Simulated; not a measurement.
LaS:

```
CELL_PARAMETERS angstrom
0.00000 2.92700 2.92700
2.92700 0.00000 2.92700
2.92700 2.92700 0.00000
ATOMIC_POSITIONS crystal
La 0.00000 0.00000 0.00000
S 0.50000 0.50000 0.50000
```

Base run:

- Program: an electronic-structure code
- Functional: BLYP
- Potentials or basis: built-in PAW
- Cutoff: 420 eV (not typed: the program's choice for these potentials)
- k mesh: 8 × 8 × 8
- Occupations: fermi-dirac, width 0.05 eV
- Spin: no spin polarisation

Its results: band gap on the k mesh none (metal or under the smearing width); pressure 5.8 GPa.

Q: After a change of settings the same cell gave: band gap on the k mesh none (metal or under the smearing width); pressure 1.6 GPa. Which change was it?
A. functional from BLYP to RPBE
B. functional from BLYP to PBEsol
C. functional from BLYP to r2SCAN; cutoff from 420 eV (not typed: the program's choice for these potentials) to 500 eV (not typed: the program's choice for these potentials)
D. functional from BLYP to revPBE

A: C.

Caveats: spin-orbit coupling is left out, which moves the levels of the heavy elements; the PAW data sets come from PBE, with cores solved anew for the run's functional, which leaves a small shift of forces and pressure; the magnetic or orbital state may not be the lowest (some runs).

Wall-clock times with 2 atoms in the input: PBE single point, 0.78 s; revPBE band structure, 1.8 s; BLYP band structure, 1.8 s; PBEsol band structure, 1.9 s; RPBE band structure, 1.9 s; r2SCAN band structure, 5.6 s. They ran on 2 threads of Arm Neoverse V1. This isn't a like-for-like benchmark. The hosts were shared with other jobs. The program was a development build.
